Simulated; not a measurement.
Runs of the program on LiHg. Symmetry: Pm-3m, No. 221, cubic system. The conventional cell has a = 3.287 Å, b = 3.287 Å, c = 3.287 Å, α = 90.00°, β = 90.00°, γ = 90.00°. Around Hg (site symmetry m-3m) lie 8 Li at 2.85 Å. Around Li (site symmetry m-3m) lie 8 Hg at 2.85 Å.

```csv
task,level,cell,pressure (GPa),relaxed volume (Å³/atom)
relaxation of cell and atoms,PBE,relaxed,0.0,18.85
relaxation of cell and atoms,PBEsol,relaxed,0.0,(a)
relaxation of the atoms,PBE,atoms relaxed from: strain = 0.02,1.3,-
relaxation of cell and atoms,LDA,relaxed,0.0,16.39
relaxation of cell and atoms,revPBE,relaxed,0.0,19.79
```

Alike in all rows: potentials or basis all-electron LAPW, scalar-relativistic; no spin polarisation; k mesh 8 × 8 × 8; smearing fermi-dirac 0.05 eV; basis error allowed 0.001 eV/atom.

Estimate the missing entries.

(a) 17.39.

Caveats: the relaxation stopped at its first step, so nothing moved (some runs).

Cost: 5 timed runs behind this (inputs of 2 atoms) took 12 to 16 s of wall time each (median 14 s), on one thread of Arm Neoverse V2. Of these: PBE relaxation, 12 s; revPBE cell relaxation, 16 s. This isn't a like-for-like benchmark. The hosts were shared, and the program was a development build.
